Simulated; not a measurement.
# Calculated with an electronic-structure code: GaAgTe2, settings compared

Run with:

```bash
dft run input.yaml --threads 1 --pin off --max-ram 2560MiB --backend cpu --events-out ev --progress --plain --runs-dir out
```

Input:

```yaml
crystal:
  lattice:
    - [0.0, 6.367023, 0.0]
    - [6.367023, 0.0, 0.0]
    - [3.183512, 3.183512, -6.045027]
  atoms:
    - { symbol: Ag, position: [0.0, 0.0, 0.0] }
    - { symbol: Ag, position: [0.75, 0.25, 0.5] }
    - { symbol: Te, position: [0.375, 0.385, 0.75] }
    - { symbol: Te, position: [0.615, 0.125, 0.25] }
    - { symbol: Te, position: [0.875, 0.865, 0.75] }
    - { symbol: Te, position: [0.135, 0.625, 0.25] }
    - { symbol: Ga, position: [0.5, 0.5, 0.0] }
    - { symbol: Ga, position: [0.25, 0.75, 0.5] }
  symmetry: { tolerance: 0.0003 }
kpoints:
  mp_grid: { grid: [3, 3, 3], shift: [0, 0, 0] }
magnetization:
  spin_polarized: false
scf:
  occupations: { method: fermi_dirac }
hamiltonian:
  pseudopotentials: { kind: paw }
  xc: pbe
basis:
  ecutwfc: 420
output:
  forces: true
  stress: true
  eigenvalues: true
  write_density: true
  write_potential: true
  elf: true
  volumetric_format: npy
```

Origin of the cell: a database entry, scaled a little.

The smearing width isn't typed, so it takes its default of 0.1 eV.

Output of this run (shortened):

```
SCF iter   1: F=—  HF=-50669.164598 eV  Δρ=6.56e-4  dr2=8.59e-4  defer=5
SCF iter   2: F=—  HF=-50669.165428 eV  Δρ=4.32e-4  dr2=5.34e-4  defer=7
SCF iter   3: F=—  HF=-50669.165659 eV  Δρ=1.61e-4  dr2=6.63e-5  defer=7
SCF iter   4: F=—  HF=-50669.165611 eV  Δρ=5.96e-5  dr2=8.54e-6  defer=7
SCF iter   5: F=—  HF=-50669.165613 eV  Δρ=2.84e-5  dr2=2.93e-6  defer=7
SCF iter   6: F=—  HF=-50669.165615 eV  Δρ=1.22e-5  dr2=5.18e-7  defer=7
SCF iter   7: F=—  HF=-50669.165615 eV  Δρ=7.47e-6  dr2=1.70e-7  defer=7
SCF iter   8: F=-50669.165615 eV  HF=-50669.165615 eV  Δρ=2.95e-6  dr2=2.76e-8
SCF 1 converged in 8 iterations: F = -50669.165615 eV  dr2 = 2.76e-8
SCF converged after 8 iterations
Free energy (F): -50669.165615 eV
Harris-Foulkes:  -50669.165615 eV  (|F-HF|=2.91e-8)
Internal energy: -50669.151698 eV  (E = F + TS)
E sigma→0 (E₀):  -50669.158657 eV
Entropy (-TS):   -0.013917 eV (-1.740 meV/atom)
Fermi energy:    8.006962 eV
--- Per-component energies (eV) ---
  E_band       = -2031.024165
  E_kinetic    = 2007.216740
  E_local      = -16727.104698  (includes V_loc(G=0)·N_el)
  E_nonlocal   = -228.738684
  E_hartree    = 8544.198858
  E_xc         = -1002.429936
  E_vxc        = -998.739856  (∫ρ·V_xc dr)
  E_paw        = -30435.287994  (= ΣΔE_a)
  E_vpaw       = -3172.069424  (= ΣTr[D̂ρ^β])
  E_aug_tail   = -0.000305  (compensation charges beyond the density's cutoff)
  E_ewald      = -12827.005679
  E_smearing   = -0.013917  (= −TS)
  Σ components = -50669.165615   (vs F -50669.165615, Δ=0.00e0)
--- Forces (eV/Å), atoms counted from 1 ---
  atom   1  Ag    -0.000000    -0.000000     0.000000
  atom   2  Ag     0.000000    -0.000000     0.000000
  atom   3  Te     0.291874    -0.000000     0.000000
  atom   4  Te     0.000000    -0.291874    -0.000000
  atom   5  Te    -0.291874     0.000000    -0.000000
  atom   6  Te    -0.000000     0.291874     0.000000
  atom   7  Ga     0.000000    -0.000000     0.000000
  atom   8  Ga     0.000000    -0.000000     0.000000
  max |Σ_I F_I| component: 1.08e-16 eV/Å
--- Stress (GPa, compression-positive) ---
        1.295317       0.000000      -0.000000
        0.000000       1.295317      -0.000000
       -0.000000      -0.000000       1.654180
  P = ⅓ Tr σ = 1.4149 GPa (14.149 kbar)
```

The same input was run again with these changes:

1. `scf.occupations.method` fermi_dirac → tetrahedron; `hamiltonian.hubbard` default → { sites: [{ species: Ag, l: d, u_eff: 5.0 }], double_counting: fll }
2. `crystal.symmetry` { tolerance: 0.0003 } → { detect: false }; `hamiltonian.hubbard` default → { sites: [{ species: Ag, l: d, u_eff: 5.0 }], double_counting: amf }
3. `basis.ecutrho_ratio` default → 6; `magnetization` { spin_polarized: false } → { spin_polarized: true } (starts: ferro); typed moments: Ag1 2, Ag2 2, Te3 1, Te4 2, Te5 2, Te6 3, Ga7 1, Ga8 1
4. `hamiltonian.dispersion` default → d3bjatm

| run | end | SCF iterations | P (GPa) | max force component (eV/Å) | moment (μB) | ΔE(σ→0) (meV/atom) |
| --- | --- | --- | --- | --- | --- | --- |
| base | converged | 8 | 1.41 | 0.292 | – | 0 |
| 1 | converged | 9 | 1.83 | 0.495 | – | – |
| 2 | converged | 10 | 1.41 | 0.292 | – | – |
| 3 | converged | 16 | 1.42 | 0.292 | 0.00 | 0.00 |
| 4 | converged | 8 | -0.48 | 0.295 | – | – |

Energies are compared only where functional, datasets, charge and starting cell are the same.

Caveats of the base run: no spin-orbit coupling, though heavy elements are present; the k mesh is coarse if the cell is a metal.

Run 1: forces and stress under tetrahedra may miss the slope of the energy.
Run 3: a starting moment was lost.

Time of the base run: 13 s on 1 thread of AMD EPYC 7R43 64-Core Processor (Zen 3), on a shared host, peak memory 0.56 GiB, from the program's own first density.
